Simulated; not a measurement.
**Stress against strain in MgSe**

```
CELL_PARAMETERS angstrom
4.22147 0.00000 0.00000
-2.11073 3.65590 0.00000
0.00000 0.00000 6.81672
ATOMIC_POSITIONS crystal
Mg 0.66667 0.33333 0.49831
Mg 0.33333 0.66667 0.99831
Se 0.66667 0.33333 0.87669
Se 0.33333 0.66667 0.37669
```

Atoms are numbered in the order listed.

The cell is the one relaxed in the Materials Project (mp-1018040), not relaxed further here; entries there can be hypothetical.

The calculation used an electronic-structure code, DFT, PBE, all-electron LAPW, scalar-relativistic.

Settings: a Γ-centred 7×7×4 k mesh, Fermi–Dirac smearing of 0.01 eV, basis error target 0.5 meV/atom, no spin polarisation.

The strain is applied along the Cartesian axes of the cell as listed (the other components stay zero). Fractional coordinates are held (clamped ions).

σ is the change of stress from the unstrained cell, whose pressure is 1.13 GPa (positive in compression); in σ tension is positive, so slopes are stress–strain coefficients at that pressure.

Only quantities that a quadratic follows smoothly over the whole series are listed; rougher ones are left out.

| εxx = εyy | σzz (GPa) | σxx (GPa) |
| --- | --- | --- |
| -0.0300 | -1.43 | -4.53 |
| -0.0200 | -0.91 | -2.86 |
| -0.0100 | -0.44 | -1.35 |
| 0.0000 | 0.00 | 0.00 |
| 0.0200 | 0.77 | 2.31 |
| 0.0300 | 1.11 | 3.28 |

Fit the series and read off the stiffness at zero strain.

Least-squares fits y = p0 + p1 x + p2 x² to the rows give σzz (GPa): p1 = 42.2, p2 = -180; σxx (GPa): p1 = 130, p2 = -700. So C13 + C23 = 42 GPa and C11 + C12 = 130 GPa, for these axes.

One run, at εxx = εyy = 0.0100, is withheld. Predict its row.

The fits give 0.41, 1.24; the run gave 0.40, 1.22.

Timing: 7 timed runs behind this (inputs of 4 atoms) needed 35 to 73 s of wall time each (median 60 s), on one thread of Arm Neoverse V1 or Intel Xeon Platinum 8488C (Sapphire Rapids). Launch command of the longest: `dft run input.yaml --threads 1 --pin off --max-ram 4096MiB --backend cpu --events-out ev --progress --plain --runs-dir out`. The hosts were shared, so the times are rough. The program was a development build.
